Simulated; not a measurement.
**Conduction electrons in LaMg (Pm-3m)**

```xyz
2
Lattice="3.9130 0.0000 0.0000 0.0000 3.9130 0.0000 0.0000 0.0000 3.9130" Properties=species:S:1:pos:R:3 pbc="T T T"
La    1.9565    1.9565    1.9565
Mg    0.0000    0.0000    0.0000
```

Level of theory, where no other is named: PBEsol, all-electron LAPW, scalar-relativistic. k mesh 8×8×8, fine mesh 16×16×16, Fermi-Dirac smearing of 0.080 eV, basis error target 1 meV/atom. The cell was relaxed by PAW under this functional.

Levels and slopes are solved on a 16×16×16 mesh, and each state is taken as quadratic over its cell.

Question: What is the density of states at the Fermi level, and which bare Sommerfeld coefficient follows?

Answer: N(E_F) = 1.08 states/eV/atom (both spins), so γ = (π²/3) k_B² N(E_F) = 2.55 mJ/(mol-atom K²) without electron-phonon or spin-fluctuation enhancement.

Question: What Drude plasma energy and σ/τ do the band velocities give?

Answer: (ħω_p,α)² = (e²/ε₀VN_k) Σ_nkσ (∂E/∂k_α)² δ(E − E_F) gives ħω_p = (3.86, 3.86, 3.86) eV along x, y, z, and σ/τ = ε₀ω_p² = 3.05×10²⁰ Ω⁻¹m⁻¹s⁻¹ along x. Weighted by the density of states, the mean Fermi speed is 0.36×10⁶ m/s; the surface has an area of 10.6 Å⁻² for each spin direction.

Question: Which bands cross the Fermi level, and what do they carry?

Answer: 

```
band  filled part  N (states/eV/cell)  speed (10⁶ m/s)  5th to 95th percentile  area (Å⁻²)        filling
   1         1.00               0.055            0.333            0.08 to 0.73        0.25    nearly full
   2         0.50                2.11             0.36            0.13 to 0.65        10.3  partly filled
```

Question: Map the plane k₃ = 1/2 of the mesh: how many bands lie under the Fermi level at each point, counted from the least on the plane?

Answer: k₁ runs to the right and k₂ upwards, each from −½ to ½ with 0 in the middle (the axes needn't be at right angles):
```
2222221111122222
2222222111222222
2222222111222222
2222221111122222
2222221111122222
0122111111111221
1111111111111111
1111111111111111
1111111111111111
0122111111111221
2222221111122222
2222221111122222
2222222111222222
2222222111222222
2222221111122222
2222220111022222
```

Question: On PAW files the program sums the optical response inside the mesh cells, interband lines and its own Drude term. Where does ε₁ rise through zero (a sharp plasmon if ε₂ is small there), and how much light is reflected?

Answer: 

* Fine mesh: 16, 16, 16
* Window top: 20 eV
* Line width: 0.2 eV
* Drude damping: 0.2 eV
* ε₁ rises through zero at x: 0.58, 10.23 eV
* ε₂ there x: 42.65, 0.26
* Plasma energy (x, y, z): 3.778, 3.778, 3.778 eV
* Reflectivity at 1 eV, x-polarised: 0.6261
* Reflectivity at 2 eV, x-polarised: 0.6379
* Reflectivity at 3 eV, x-polarised: 0.5574

The plasma energy here is the program's own sum at the run's smearing; it differs from the value above by up to 2 %, through mesh and smearing.

Question: What does PAW give for the same cell?

Answer: N(E_F) = 1.08 states/eV/atom and ħω_p,x = 3.86 eV.

Limits of these numbers: these sums move with the mesh, by several per cent and more for small sheets; frozen-core PAW files fitted under PBE, their cores solved anew for the functional of the run.

Cost: of two timed runs behind this (PBEsol band structure; inputs of 2 atoms), the shorter needed 97 s of wall time and the longer 1.8 min, on one thread of Arm Neoverse V2. Launch command: `dft run input.yaml --threads 1 --pin off --max-ram 3072MiB --backend cpu --events-out ev --progress --plain --runs-dir out`. The hosts were shared, so the times are rough. The program was a development build.
